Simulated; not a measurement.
The system is LaAg.

```
La Ag
1.0
     3.76000    0.00000    0.00000
     0.00000    3.76000    0.00000
     0.00000    0.00000    3.76000
La Ag
1 1
Direct
  0.50000 0.50000 0.50000
  0.00000 0.00000 0.00000
```

Base run:

| Quantity | Value |
| --- | --- |
| Program | unnamed code |
| Functional | PBEsol |
| Potentials or basis | all-electron LAPW, scalar-relativistic |
| Cutoff | 168 eV |
| Density cutoff | 672 eV |
| Basis error allowed | 0.001 eV/atom |
| k mesh | 5 × 5 × 5 |
| Occupations | fermi-dirac, width 0.05 eV |
| Spin | no spin polarisation |

Its results: pressure -0.2 GPa.

Problem. After a change of settings the same cell gave: pressure -2.5 GPa. Which change was it?
A. functional from PBEsol to LDA; k mesh from 5 × 5 × 5 to 7 × 7 × 7
B. k mesh from 5 × 5 × 5 to 7 × 7 × 7
C. functional from PBEsol to r2SCAN; k mesh from 5 × 5 × 5 to 7 × 7 × 7
D. potentials or basis from all-electron LAPW, scalar-relativistic to all-electron LAPW, relativistic spinors; spin from no spin polarisation to spin-orbit coupling, no magnetisation

Solution. A.

Caveats: the k mesh is thin for a metal, which can move the energy by tens of meV per atom (some runs).

Not every run made on this cell is shown here.

Wall times with 2 atoms in the input: r2SCAN band structure, 6.4 s; LDA band structure, 6.5 s; PBEsol band structure (2 runs), 6.2 to 6.8 s each; PBEsol band structure with spin-orbit coupling, 37 s. They ran on 2 threads of various AMD EPYC and Arm Neoverse processors. Each time covers all that its run computed. The hosts were shared with other jobs. The program was a development build.
